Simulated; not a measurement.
Theory: DFT PBE, scalar-relativistic, plane waves, PAW. Settings: cutoff 420 eV, Γ-centred meshes no coarser than 0.19 Å⁻¹ for metals and 0.3 Å⁻¹ for insulators (2π included), Gaussian smearing.

All energies are static (0 K, no zero-point motion). The comparison covers the computed candidates alone. The k mesh leaves about 4 meV/atom of noise in metals. No dispersion correction is applied, so the spacing between layers, chains or molecules is poorly fixed, and with it the volume and density (SO2 Aea2, SO2 P4_2/nmc). No run is spin-polarised.

Task: Which of these relaxed structures of SO2 is the lowest in energy?
A.

```xyz
6
Lattice="6.4452 0.0000 0.0000 0.0000 3.1124 3.3587 0.0000 -3.1124 3.3587" Properties=species:S:1:pos:R:3 pbc="T T T"
S     3.2226    0.0000    3.3839
S     0.0000    0.0000    0.0252
O     2.3745    0.9116    4.1387
O     4.0708   -0.9116    4.1387
O     5.5971    2.2008    4.1387
O     0.8481   -2.2008    4.1387
```

B.

```xyz
6
Lattice="3.2192 0.0000 0.0000 0.0000 3.2192 0.0000 0.0000 0.0000 8.6832" Properties=species:S:1:pos:R:3 pbc="T T T"
S     0.0000    0.0000    0.0000
S     1.6096    1.6096    4.3416
O     0.0000    1.6096    0.7241
O     0.0000    1.6096    5.0657
O     1.6096    0.0000    3.6175
O     1.6096    0.0000    7.9591
```

Result: A. The Aea2 (No. 41) one; the other lies 925 meV/atom higher.

Wall time of the runs, where recorded: PBE relaxation (2 atoms), 87 s on one thread; PBE cell relaxation (3 runs, 6 to 32 atoms), 54 s to 7.5 min each on 1 to 4 threads. They ran on Intel Xeon Platinum 8259CL (Skylake/Cascade Lake), where recorded. This isn't a like-for-like benchmark. Some hosts were shared with other jobs. The program was a development build.
